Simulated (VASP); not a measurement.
TiB:

```
Ti B
1.0
     0.00000    2.10100    2.10100
     2.10100    0.00000    2.10100
     2.10100    2.10100    0.00000
Ti B
1 1
Direct
  0.25000 0.25000 0.25000
  0.00000 0.00000 0.00000
```

* Program: VASP 6.6.1
* Task: relaxation of cell and atoms
* Functional: PBE
* Potentials or basis: VASP PAW PBE potentials, release 64 (Ti_sv, B)
* Cutoff: 600 eV
* k mesh: 8 × 8 × 8
* Occupations: methfessel-paxton, width 0.15 eV
* Spin: no spin polarisation

At the start: pressure 119.5 GPa; volume 9.27 Å³/atom.

Q: Where does the relaxation end?

A: Over 20 steps the energy falls by 1539.4 meV/atom and the volume is 15.20 Å³/atom (+63.9 %); space group F-43m (No. 216, to 0.05 Å).

The path:
```csv
step,energy change (eV),largest force (eV/Å),pressure (GPa),volume (Å³)
1,0.0000,0.0000,119.46,18.55
2,-1.9991,0.0000,-18.98,43.99
3,-3.0784,0.0000,-0.66,30.64
4,-3.0788,0.0000,0.26,30.35
5,-3.0788,0.0000,0.28,30.35
6,-3.0788,0.0000,0.25,30.35
7,-3.0788,0.0000,0.26,30.35
8,-3.0788,0.0000,0.26,30.35
9,-3.0788,0.0000,0.26,30.35
10,-3.0788,0.0000,0.26,30.35
11,-3.0788,0.0000,0.26,30.35
12,-3.0788,0.0000,0.26,30.35
13,-3.0788,0.0000,0.26,30.35
14,-3.0788,0.0000,0.26,30.35
15,-3.0788,0.0000,0.26,30.36
16,-3.0788,0.0000,0.23,30.36
17,-3.0788,0.0000,0.27,30.36
18,-3.0788,0.0000,0.25,30.37
19,-3.0788,0.0000,0.23,30.38
20,-3.0788,0.0000,0.11,30.40
```

Final structure:
```
Ti B
1.0
     0.00000    2.47725    2.47725
     2.47725    0.00000    2.47725
     2.47725    2.47725    0.00000
Ti B
1 1
Cartesian
  1.2386 1.2386 1.2386
  0.0000 2.4773 2.4773
```

Caveat: the volume moved by over 15 % at a fixed basis, so the end points are rough; the volume moved by +64 % from the deposited cell, more than functionals usually miss.

Run time: the PBE cell relaxation behind this (2 atoms in its input) took 25 s of wall time on one MPI rank of Intel Xeon 6975P-C (Granite Rapids). Command: `mpirun -np 1 vasp_std > vasp.out`. The host was shared, so the time is rough.
